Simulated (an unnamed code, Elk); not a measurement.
# Where the states of PbF2 lie

```cif
data_structure
_symmetry_space_group_name_H-M 'Fm-3m'
_symmetry_Int_Tables_number 225
_cell_length_a 5.9397
_cell_length_b 5.9397
_cell_length_c 5.9397
_cell_angle_alpha 90.000
_cell_angle_beta 90.000
_cell_angle_gamma 90.000
_cell_volume 209.55
loop_
_atom_site_label
_atom_site_type_symbol
_atom_site_symmetry_multiplicity
_atom_site_Wyckoff_symbol
_atom_site_fract_x
_atom_site_fract_y
_atom_site_fract_z
_atom_site_occupancy
Pb1 Pb 4 a 0.00000 0.00000 0.00000 1
F1 F 8 c 0.25000 0.75000 0.75000 1
```

The runs use the primitive cell with vectors (0.000, 2.970, 2.970), (2.970, 0.000, 2.970), (2.970, 2.970, 0.000) Å, to which the k mesh refers.

Symmetry: Fm-3m, No. 225, cubic system. Conventional cell: a = 5.940 Å, b = 5.940 Å, c = 5.940 Å, α = 90.00°, β = 90.00°, γ = 90.00°. Around Pb (site symmetry m-3m) lie 8 F at 2.57 Å. Around F (site symmetry -43m) lie 4 Pb at 2.57 Å.

The cell is COD entry 9014557, as deposited and not checked against the literature; nothing was relaxed.

No spin–orbit coupling, which matters for the heavy atoms here.

Theory: DFT, TB-mBJ exchange potential with LDA correlation, all-electron APW+lo, Dirac cores, scalar-relativistic bands (Elk 11.2.3 with local patches).

Settings: a Γ-centred 7×7×7 k mesh, Fermi–Dirac smearing of 0.0272 eV, R·Kmax = 8 on the mean sphere radius, lmax = 10, no spin polarisation; the energy settled, though the test on the potential was never met; the unnamed code's LAPW agrees with Elk's plain run of this crystal within 0.15 eV in the gap (where the two part, Elk's levels and gaps are left out).

States per eV and cell, averaged over 0.4 eV, from -5.9 to 7.0 eV, with energies (bin centres) from the valence-band top; empty bins are left out. The partial columns, the largest 5 alone, are parts inside the muffin-tin spheres by angular momentum, or the part between the spheres (interstitial), summed over atoms of an element.

```tsv
E (eV)	total	F p	interstitial	Pb s	Pb p	F s
-5.8	1.46	0.51	0.34	0.59	0.00	0.00
-5.4	2.30	0.78	0.53	0.96	0.00	0.01
-5.1	0.95	0.30	0.22	0.41	0.00	0.01
-4.7	0.34	0.10	0.08	0.16	0.00	0.01
-4.3	0.12	0.03	0.03	0.06	0.00	0.00
-3.9	0.65	0.48	0.13	0.01	0.03	0.00
-3.5	4.22	3.25	0.77	0.00	0.16	0.00
-3.1	5.64	4.49	0.92	0.01	0.17	0.01
-2.7	5.01	4.20	0.66	0.01	0.08	0.00
-2.4	7.61	6.67	0.81	0.00	0.04	0.00
-2.0	2.89	2.57	0.28	0.01	0.01	0.00
-1.6	0.15	0.10	0.02	0.03	0.00	0.00
-1.2	0.31	0.19	0.03	0.08	0.00	0.00
-0.8	0.64	0.37	0.06	0.19	0.00	0.01
-0.4	1.99	1.09	0.18	0.70	0.00	0.01
0.0	2.02	1.08	0.17	0.75	0.00	0.01
0.3	0.03	0.01	0.00	0.01	0.00	0.00
5.7	0.02	0.00	0.01	0.00	0.01	0.00
6.1	0.36	0.01	0.17	0.00	0.15	0.02
6.5	2.05	0.17	0.95	0.02	0.80	0.09
6.9	2.27	0.20	1.04	0.02	0.88	0.09
```

Q: Which of the resolved shells contributes most in the top eV of the valence band?

A: F p, with 55 % of all states there; Pb s follows with 35 %.

Timing (inputs of 3 atoms): wall time, on one thread of Arm Neoverse V2 (where recorded): unnamed code, 24 s. The times give a sense of scale. Some hosts were shared, and the unnamed code was a development build.
